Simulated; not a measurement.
# TiSe2: response to strain, part 2 of 2

TiSe2 is deformed so: equal xx and yy strain of +2 %. What stress and forces result, by LAPW, PAW and all-electron datasets made for the crystal?

DFT PBE; a database cell (COD). «Crystal datasets» are all-electron PAW datasets made for this crystal. Earlier steps stand in the parts before.

### Step 5. Datasets made for this crystal

A COD entry behind a cell of this session may itself be a prediction, so a difference from it is no test against experiment.

Input file input.yaml:

```yaml
crystal:
  lattice:
    - [3.6067218427, 0.0, 0.0]
    - [-1.8033609214, 3.1235127402, 0.0]
    - [0.0, 0.0, 6.004]
  atoms:
    - { symbol: Ti, position: [0.0, 0.0, 0.0] }
    - { symbol: Se, position: [0.3333333333, 0.6666666667, 0.2552] }
    - { symbol: Se, position: [0.6666666667, 0.3333333333, 0.7448] }
kpoints:
  mp_grid: { grid: [12, 12, 6] }
scf:
  occupations: { method: fermi_dirac, width: 0.03 }
hamiltonian:
  xc: pbe
  pseudopotentials: { kind: all_electron, datasets: crystal }
output:
  forces: true
  stress: true
  eigenvalues: true
  efg: { contact_densities: true }
```

Started as:

```bash
> dft run input.yaml --threads 1 --pin off --max-ram 6144MiB --backend cpu --events-out ev --progress --plain --runs-dir out
```

Standard output:

```text
hamiltonian.pseudopotentials.datasets: crystal makes datasets for this crystal and solves the spheres of its atoms anew in each pass: cutoff 220.0 eV, the density's 1100.0 eV; for an error of 0.50 meV an atom under PBE, 1.5 meV for the cell; an energy difference from a run of another recipe may be off by several times the error for the cell, under r2SCAN by more, where some 0.1 meV an atom stays at smaller errors; Ti in spheres of 1.376 Å, 4 of its electrons in bands, 8 on its site; Se in spheres of 1.207 Å, 6 of its electrons in bands, 10 on its site; only band paths and densities of states list, in semicore columns, the levels of the semicore shells that are solved separately: 3s of Ti, 3p of Ti, 3d of Se
Engine: dft
Pseudopotentials: kind: all_electron
Pseudopotential: Ti, paw, valence charge 12, recommended cutoff 220 eV (normal), Koelling and Harmon's equation, gaussian nucleus
Pseudopotential: Se, paw, valence charge 16, recommended cutoff 220 eV (normal), Koelling and Harmon's equation, gaussian nucleus
Functional definition: PBE
  parameter kappa = 0.804
  parameter beta = 0.06672455060314922
  exchange = pbe_x(kappa = kappa, mu = beta*pi^2/3)
  correlation = pbe_c(beta = beta)
Crystal: 3 atoms, lattice volume = 67.639 Å³
Basis set: ecut = 220 eV, 537 PW (Γ), exchange–correlation on 40×40×72 points (8 copies of the dense FFT grid, shifted against one another)
Bands: 12, of which v1, the nominal top of the filled ones, is band 8 counted from 1 (7 counted from 0)
Symmetry: 12 space group operations
Space group: P-3m1 (ITA 164), of the structure as read, at distance tolerance 4.1e-5 Å
k-points: 100 of 864
Non-local potential: Ti, projectors of the file, l = 0: 1, l = 1: 1, l = 2: 2
Non-local potential: Se, projectors of the file, l = 0: 1, l = 1: 1
PAW form: soft (Blöchl's): semilocal exchange-correlation on the pseudo side does not see the compensation charge
PAW one-centre angular grid: Ti, 590 points (default); XC on its mesh's 1951 points in the sphere
PAW one-centre angular grid: Se, 110 points (default); XC on its mesh's 1859 points in the sphere
Initial density: superposition of atomic densities (neutral atoms: chi_scale 0, normalization atom)
Initial wavefunctions: pseudopotential atomic-orbital guess
Functional: x = pbe(κ = 0.804, μ = 0.2195149727645171), c = pbe(β = 0.06672455060314922)
iter 1 solved again at ethr=1.46e-2 eV; its pass at ethr=1.00e-1 eV (dr2=2.33e0 eV) is discarded
SCF iter   1: F=—  HF=-155488.422830 eV  |F-HF|=—  |Δ(HF+E_count)|=         —  Δρ=5.23e-2  dr2=2.43e0  ethr=1.46e-2  ⟨swp⟩=2.0  Hψ=6452  notcnv=0
preconditioner: auto → none  [insulator: Δε(μ)=0.177 eV  Ē_g=7.200 eV  σ=0.030 eV  W_gap=0.90  n_scr=10 (ndim 8)  ℏωp=18.1 eV  f_vac=0.000  D(μ)=0.03/eV (n_scr^D=0)  ε∞_Penn≈7.3]
SCF iter   2: F=—  HF=-155489.488663 eV  |F-HF|=—  |Δ(HF+E_count)|=    1.07e0  Δρ=1.24e-1  dr2=2.11e1  ethr=1.46e-2  ⟨swp⟩=4.0  Hψ=3969  notcnv=0  recentre
SCF iter   3: F=—  HF=-155488.250890 eV  |F-HF|=—  |Δ(HF+E_count)|=    1.24e0  Δρ=4.49e-2  dr2=2.07e0  ethr=1.46e-2  ⟨swp⟩=4.1  Hψ=3689  notcnv=0
SCF iter   4: F=—  HF=-155487.999327 eV  |F-HF|=—  |Δ(HF+E_count)|=   2.52e-1  Δρ=2.03e-2  dr2=3.60e-1  ethr=1.29e-2  ⟨swp⟩=2.0  Hψ=2400  notcnv=0
SCF iter   5: F=—  HF=-155488.066580 eV  |F-HF|=—  |Δ(HF+E_count)|=   6.73e-2  Δρ=2.31e-2  dr2=6.96e-1  ethr=2.25e-3  ⟨swp⟩=4.0  Hψ=3564  notcnv=0
SCF iter   6: F=—  HF=-155488.017402 eV  |F-HF|=—  |Δ(HF+E_count)|=   4.92e-2  Δρ=1.36e-2  dr2=2.38e-1  ethr=2.25e-3  ⟨swp⟩=2.0  Hψ=2400  notcnv=0
iter 7 solved again at ethr=6.77e-5 eV; its pass at ethr=1.49e-3 eV (dr2=1.08e-2 eV) is discarded
SCF iter   7: F=—  HF=-155488.001046 eV  |F-HF|=—  |Δ(HF+E_count)|=   1.64e-2  Δρ=2.70e-3  dr2=7.28e-3  ethr=6.77e-5  ⟨swp⟩=3.5  Hψ=5987  notcnv=0  defer=1
eigensolver tolerance schedule: the retry pair's looser diagonalisation over-reported the residual by 0.49 of it (diagonalisation noise at 0.52 of the residual, at the tolerance the schedule requests for it); recorded, not acted on — ethr = c·dr2/N_el stays at c = 1.0e-1
SCF iter   8: F=—  HF=-155488.000397 eV  |F-HF|=—  |Δ(HF+E_count)|=   6.49e-4  Δρ=1.61e-3  dr2=2.93e-3  ethr=4.55e-5  ⟨swp⟩=2.0  Hψ=2398  notcnv=0
SCF iter   9: F=—  HF=-155488.000129 eV  |F-HF|=—  |Δ(HF+E_count)|=   2.68e-4  Δρ=1.97e-4  dr2=5.65e-5  ethr=1.83e-5  ⟨swp⟩=2.9  Hψ=2771  notcnv=0
SCF iter  10: F=—  HF=-155488.000158 eV  |F-HF|=—  |Δ(HF+E_count)|=   2.92e-5  Δρ=8.51e-5  dr2=9.27e-6  ethr=3.53e-7  ⟨swp⟩=4.0  Hψ=2813  notcnv=0
SCF iter  11: F=—  HF=-155488.000157 eV  |F-HF|=—  |Δ(HF+E_count)|=   1.31e-6  Δρ=2.84e-5  dr2=8.24e-7  ethr=5.79e-8  ⟨swp⟩=2.1  Hψ=2035  notcnv=0
SCF iter  12: F=-155488.000157 eV  HF=-155488.000157 eV  |F-HF|=2.38e-8  |Δ(HF+E_count)|=   2.52e-8  Δρ=7.39e-6  dr2=3.65e-8  ethr=5.15e-9  ⟨swp⟩=3.2  Hψ=2314  notcnv=0
SCF 1 converged in 12 iterations: F = -155488.000150 eV  dr2 = 3.65e-8
  Residual-converged pass: ⟨swp⟩=5.2  Hψ=4098  notcnv=0  max |occ|·‖R‖ = 6.4e-6 eV (tolerance 6.5e-6 eV)  dr2=5.59e-8  dr2_onsite=2.13e-8  max |Δocc| = 4.5e-9
SCF converged after 12 iterations
Free energy (F): -155488.000150 eV
Harris-Foulkes:  -155488.000150 eV  (|F-HF|=2.38e-8)
Internal energy: -155487.998102 eV  (E = F + TS)
E sigma→0 (E₀):  -155487.999126 eV
Entropy (-TS):   -0.002048 eV (-0.683 meV/atom)
Past the cutoff: the bands carry plane waves up to 1.75 times it, of which those up to 1.5 times it add -0.000498 eV an atom, each by itself; the spheres take 0.000141 eV an atom off the energy for waves past 1.75 times it
By the cutoff:   a pressure is off by up to 0.006 GPa (1.2 times the spheres' own share and the shells' term, over an atom's volume, and 0.004 GPa: a bound that held against runs at twice the plane waves)
Past the cutoffs: a stress includes 0.0022 GPa for waves and charges beyond them, in addition to the slope of what the spheres take
In the spheres:  the bands' charges fall short by 4.4e-7 e at most (sound up to 1e-3), those of shells solved beside the bands by 3.9e-7 e (sound up to 5e-4)
Fermi energy:    9.641219 eV
--- Per-component energies (eV) ---
  The terms above E_closure are by the made datasets' own strengths, without shells solved beside the bands.
--- Forces (eV/Å), atoms counted from 1 ---
  atom   1  Ti     0.00000000    -0.00000000     0.00000000
  atom   2  Se    -0.00000000     0.00000000    -0.22024046
  atom   3  Se     0.00000000    -0.00000000     0.22024046
  max |Σ_I F_I| component: 6.94e-18 eV/Å
--- Stress (GPa, compression-positive) ---
       -2.388220       0.000000       0.000000
        0.000000      -2.388220       0.000000
        0.000000       0.000000      -0.044504
  P = ⅓ Tr σ = -1.6070 GPa (-16.070 kbar)
  It holds what live shells' own plane waves past their cutoff add
--- PAW observables at the nuclei: V_zz in 10²¹ V/m², potentials from the cell's mean, atoms counted from 1 ---
  atom   1  Ti V_zz =    -2.178426   η = 0.0000   by run symmetry: allowed
            electrostatic potential = -2525.796284 V   contact ρ = 56832.157988 e/Å³
  atom   2  Se V_zz =    -2.370411   η = 0.0000   by run symmetry: allowed
            electrostatic potential = -4710.714612 V   contact ρ = 262955.930028 e/Å³
  atom   3  Se V_zz =    -2.370411   η = 0.0000   by run symmetry: allowed
            electrostatic potential = -4710.714612 V   contact ρ = 262955.930028 e/Å³
--- Band table (eV; the first three rows and the last of 100) ---
  k-point 0: bands = ["-4.1294", "-2.7560", "4.4942", "7.2905", "7.2905", "9.8639", "9.9571", "9.9571", "10.0179", "10.0179"]
  k-point 1: bands = ["-4.0651", "-2.8636", "4.7470", "7.3045", "7.3045", "9.1299", "9.8976", "9.8976", "10.0164", "10.0164"]
  k-point 2: bands = ["-3.8918", "-3.1198", "5.4173", "7.3337", "7.3337", "7.9922", "9.7882", "9.7882", "10.0086", "10.0086"]
  k-point 99: bands = ["-2.5239", "-2.5239", "5.5001", "5.5001", "5.9476", "6.6243", "7.6354", "7.6354", "10.5862", "10.7906"]
```

Run time: 20 s. Hardware: 1 thread of Arm Neoverse V2, shared host; peak memory 0.64 GiB.

Result: pressure -1.61 GPa; no gap; largest force 0.220 eV/Å; Vzz Ti1 -2.18 (η = 0.00), Se2 -2.37 (η = 0.00) (10²¹ V/m²).

### Step 6. Stress and forces compared

Stress (GPa, compression positive):

| method | xx | yy | zz | yz | xz | xy |
| --- | --- | --- | --- | --- | --- | --- |
| LAPW | -2.38 | -2.38 | -0.04 | 0.00 | 0.00 | 0.00 |
| PAW | -2.38 | -2.38 | -0.04 | 0.00 | 0.00 | 0.00 |
| crystal datasets | -2.39 | -2.39 | -0.04 | 0.00 | 0.00 | 0.00 |

Forces (eV/Å):

| atom | LAPW x | LAPW y | LAPW z | PAW x | PAW y | PAW z | crystal datasets x | crystal datasets y | crystal datasets z |
| --- | --- | --- | --- | --- | --- | --- | --- | --- | --- |
| Ti1 | 0.000 | 0.000 | 0.000 | 0.000 | 0.000 | 0.000 | 0.000 | 0.000 | 0.000 |
| Se2 | 0.000 | 0.000 | -0.220 | 0.000 | 0.000 | -0.220 | 0.000 | 0.000 | -0.220 |
| Se3 | 0.000 | 0.000 | 0.220 | 0.000 | 0.000 | 0.220 | 0.000 | 0.000 | 0.220 |

| method | pressure (GPa) | largest force (eV/Å) | Vzz Ti1 (10²¹ V/m²) | Vzz Se2 (10²¹ V/m²) | SCF cycles, all passes |
| --- | --- | --- | --- | --- | --- |
| LAPW | -1.60 | 0.220 | – | – | 9 |
| PAW | -1.60 | 0.220 | -2.21 | -2.32 | 6 |
| crystal datasets | -1.61 | 0.220 | -2.18 | -2.37 | 12 |

### Step 7. Results

The summary covers parts 1 to 2.

| quantity | value |
| --- | --- |
| pressure | LAPW -1.60, PAW -1.60, crystal datasets -1.61 GPa |
| largest shear or deviatoric stress (LAPW) | 1.56 GPa |

The largest part of the stress beyond the pressure is 1.56 GPa in size, in the zz component; the atoms are carried along and not relaxed. No run of the undeformed cell stands beside it, so the pressure holds what the given cell had before the change. PAW: stress within 0.01 GPa of LAPW, forces within 1 meV/Å. Crystal datasets: stress within 0.01 GPa of LAPW, forces within 1 meV/Å.
